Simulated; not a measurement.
Structures of HgO: which is lowest?

Plane-wave DFT with scalar-relativistic PAW potentials, cutoff 420 eV, Γ-centred meshes chosen by cell and gap, Gaussian smearing with energies taken to zero width. Every cell was relaxed (cell and atoms) in a run of its own, within the symmetry of its start. Functional: PBEsol.

Relaxed structures (starts from databases or built by putting these elements on another compound's sites):
A. I4/mmm, 2 atoms in the computed cell, a = 3.380 Å, c = 4.947 Å; sites (symmetry × multiplicity) Hg 4/mmm × 2, O 4/mmm × 2; start: database
B. F-43m, 2 atoms in the computed cell, a = 5.196 Å; sites (symmetry × multiplicity) Hg -43m × 4, O -43m × 4; start: built
C. P3_121, 6 atoms in the computed cell, a = 3.620 Å, c = 8.714 Å; sites (symmetry × multiplicity) Hg .2. × 3, O .2. × 3; start: built

Question: Rank them by energy. Could pressure change the order?

Answer:
| structure | group | E − E(lowest) (meV/atom) | V (Å³/atom) | gap on mesh (eV) |
| --- | --- | --- | --- | --- |
| C | P3_121 | 0.0 | 16.49 | 1.43 |
| A | I4/mmm | 141 | 14.13 | 0.00 |
| B | F-43m | 149 | 17.54 | 0.00 |

C is lowest, 141 meV/atom under A. A is denser by 2.36 Å³/atom, so pressure favours it: ΔE/ΔV, with ΔE in eV and 1 eV/Å³ = 160.2 GPa, gives about 10 GPa for equal enthalpy if both cells were rigid, a rough figure since the two compress differently. Other structures may lie lower than all of these, and vibrations aren't counted.

Spin-orbit coupling is left out, which matters for the bands of heavy elements.

Run times: 3 timed runs behind this (PBEsol cell relaxation; inputs of 2 to 6 atoms) needed 23 s to 2.9 min of wall time each, on one thread of various AMD EPYC, Arm Neoverse and Intel Xeon processors. Launch command: `dft run input.yaml --threads 1 --pin off --max-ram 2560MiB --backend cpu --events-out ev --progress --plain --runs-dir out`. The hosts were shared with other jobs. The program was a development build.
